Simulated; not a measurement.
# CsAu: a trigonal deformation path

The task here is to estimate one member of a computed series from the others.

Computed with an electronic-structure code (DFT PBE, scalar-relativistic, plane waves, PAW, unless a step's input says otherwise).

### Starting point

The structure is cubic, space group Pm-3m (No. 221). Conventional cell: a = 4.258 Å, b = 4.258 Å, c = 4.258 Å, α = 90.00°, β = 90.00°, γ = 90.00°. Cs (site symmetry m-3m) is surrounded by 8 Au at 3.69 Å. Au (site symmetry m-3m) is surrounded by 8 Cs at 3.69 Å.

Structure file:

```
CELL_PARAMETERS angstrom
4.25800 0.00000 0.00000
0.00000 4.25800 0.00000
0.00000 0.00000 4.25800
ATOMIC_POSITIONS crystal
Cs 0.50000 0.50000 0.50000
Au 0.00000 0.00000 0.00000
```

No relaxation comes first: the listed cell is the starting point.

The first run:

input.yaml

```yaml
crystal:
  lattice:
    - [4.258, 0.0, 0.0]
    - [0.0, 4.258, 0.0]
    - [0.0, 0.0, 4.258]
  atoms:
    - { symbol: Cs, position: [0.5, 0.5, 0.5] }
    - { symbol: Au, position: [0.0, 0.0, 0.0] }
basis:
  ecutwfc: 420
kpoints:
  mp_grid: { grid: [8, 8, 8] }
hamiltonian:
  xc: pbe
scf:
  occupations: { method: gaussian, width: 0.05 }
output:
  forces: true
  stress: true
  eigenvalues: true
```

The run is started by

```
> dft run input.yaml --threads 1 --pin off --max-ram 1228MiB --backend cpu --events-out ev --progress --plain --runs-dir out
```

Among the steps run: The undisturbed cell; ρ = 0.500; At ρ = 2.000; ρ = 0.710; Point ρ = 1.410; Point ρ = 0.600; ρ = 0.850; At ρ = 1.200; At ρ = 1.700; At ρ = 0.930; Point ρ = 1.080.

One of the session's tables, all rows but one given; the rest of the session is left out.

```
    ρ  ΔE (meV/atom)  pressure (GPa)  gap on the mesh (eV)
0.500         2655.8            23.8                  0.00
0.600         1108.1            11.8                  0.00
0.710              ?               ?                     ?
0.850           54.1             1.8                  0.90
0.930            9.0             1.1                  0.96
1.000            0.0             1.0                  0.97
1.080            7.4             1.1                  0.97
1.200           33.1             1.6                  0.97
1.410           80.6             2.7                  1.04
1.700          118.0             3.9                  1.24
2.000          126.8             4.2                  1.47
```

**Question.** Estimate the row for ρ = 0.710.

Worked estimate for «ΔE (meV/atom)». A straight line through the neighbours (0.600, 1108.1) and (0.850, 54.1) gives 1108.1 + (54.1 − 1108.1) × (0.710 − 0.600) / (0.850 − 0.600) = 644.3; a parabola fitted to 4 rows on both sides gives 288.1.

As computed: ΔE (meV/atom): 351.8; pressure (GPa): 5.5; gap on the mesh (eV): 0.32. In «ΔE (meV/atom)» the line misses by +292.5 and the parabola by -63.7.

Where the gap reads zero, the mesh chosen for the insulator is on the coarse side.

Time and hardware: 11 of the runs behind this (PBE single point; inputs of 2 atoms) took 2.8 to 7.5 s of wall time each (median 5.6 s), on one thread (processor not recorded). The program was a development build.
